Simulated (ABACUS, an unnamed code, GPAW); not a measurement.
**One calculation of TePt, 3 ways**

```
Pt Te
1.0
     1.98157    1.14406    6.66103
    -1.98157    1.14406    6.66103
     0.00000   -2.28812    6.66103
Pt Te
2 2
Direct
  0.12634 0.13698 0.12194
  0.85946 0.88660 0.86838
  0.40562 0.39882 0.40234
  0.59421 0.59596 0.59999
```

Atoms were shifted at random by some hundredths of an Å from the given cell, which wasn't relaxed again for these runs.

Alike in all runs: task single point; functional PBEsol; k mesh 8 × 8 × 8; occupations fermi-dirac, width 0.05 eV; no spin polarisation; no spin-orbit coupling. A missing gap at this level doesn't show that the real crystal is a metal. Pressure is positive in compression and, in plane waves, holds the error of the finite cutoff.

```
                                     program and potentials  plane-wave cutoff (eV)                                    notes  band gap (eV)  pressure (GPa)  largest force (eV/Å)
ABACUS, PseudoDojo NC SR 0.4.1 PBEsol standard, plane waves                    1143  17 valence electrons an atom on average         no gap            1.06                 1.028
            unnamed, all-electron LAPW, scalar-relativistic                       -                                        -         no gap            0.63                 0.938
          GPAW, PAW data sets generated for this functional                     600  11 valence electrons an atom on average         no gap           -0.25                 0.879
```

Force on atom 2 (Pt), eV/Å:

| program and potentials | x | y | z |
| --- | --- | --- | --- |
| ABACUS, PseudoDojo NC SR 0.4.1 PBEsol standard, plane waves | 0.605 | -0.158 | -0.817 |
| unnamed code, all-electron LAPW, scalar-relativistic | 0.589 | -0.151 | -0.715 |
| GPAW, PAW data sets generated for this functional | 0.568 | -0.144 | -0.656 |

None finds a gap. The pressure spans -0.25 (GPAW, PAW data sets generated for this functional) to 1.06 GPa (ABACUS, PseudoDojo NC SR 0.4.1 PBEsol standard, plane waves), with all-electron results at 0.63.

The functional is the same throughout but for its coding, so the spread measures potentials, basis and numerics; runs on potential files found faulty are left out.

Wall times with 4 atoms in the input: PBEsol single point in the unnamed code, 11 min on 2 threads of Arm Neoverse V2. Each time covers all that its run computed. The hosts were shared with other jobs. The unnamed code was a development build.
